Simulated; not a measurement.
Collinear states of FeBiO3

The calculation used an electronic-structure code, DFT PBE+U, scalar-relativistic, plane waves, PAW.

```
Fe Bi O
1.0
     2.78471    1.60775    2.29756
    -2.78471    1.60775    2.29756
     0.00000   -3.21551    2.29756
Fe Bi O
1 1 3
Direct
  0.50000 0.50000 0.50000
  0.00000 0.00000 0.00000
  0.00000 0.50000 0.50000
  0.50000 0.00000 0.50000
  0.50000 0.50000 0.00000
```

| Item | Value |
| --- | --- |
| plane-wave cutoff | 420 eV |
| Γ-centred k-mesh | 12×12×12 |
| occupation rule | Gaussian smearing, 0.1 eV |
| U_eff on Löwdin-orthogonalised atomic d orbitals | Fe 5.3 eV |
| list of starting moments (μB, in atom order) | 4 0 0 0 0 |
| check for lower electronic states after the SCF | on |

Each order was relaxed in cell and atoms. A propagation vector, in units of the reciprocal vectors, doubles the cell, which takes an equally dense mesh. Site moments are spin moments in atom-centred spheres that scale with the neighbour distance. The states are those that the runs reached from these starts; a lower one can exist.

Q: Starts tried: no spin; ferromagnetic; antiferromagnetic, doubled cell, propagation vector (1/2, 1/2, 1/2). Which state comes out lowest, and what are the moments?

A: The lowest state is antiferromagnetic, reached from the start “antiferromagnetic, doubled cell, propagation vector (1/2, 1/2, 1/2)”, with site moments (μB) Fe +3.86, Fe -3.86.

```json
{"start": "no spin", "ends": "non-magnetic", "energy above lowest (meV/atom)": "403", "site moments (μB)": "none over 0.05", "gap on mesh (eV)": "metal", "volume (Å³/atom)": "11.14"}
{"start": "ferromagnetic", "ends": "ferromagnetic", "energy above lowest (meV/atom)": "65.0", "site moments (μB)": "Fe +3.99, O +0.18 (×3)", "gap on mesh (eV)": "metal", "volume (Å³/atom)": "12.41"}
{"start": "antiferromagnetic, doubled cell, propagation vector (1/2, 1/2, 1/2)", "ends": "antiferromagnetic", "energy above lowest (meV/atom)": "0.00", "site moments (μB)": "Fe +3.86, Fe -3.86", "gap on mesh (eV)": "0.73", "volume (Å³/atom)": "12.30"}
```

Symmetry holds off the tilts and polar distortions that many cubic perovskites undergo.

Cost: 3 runs of about 17 core-minutes in all, on Arm Neoverse V1 (shared hosts).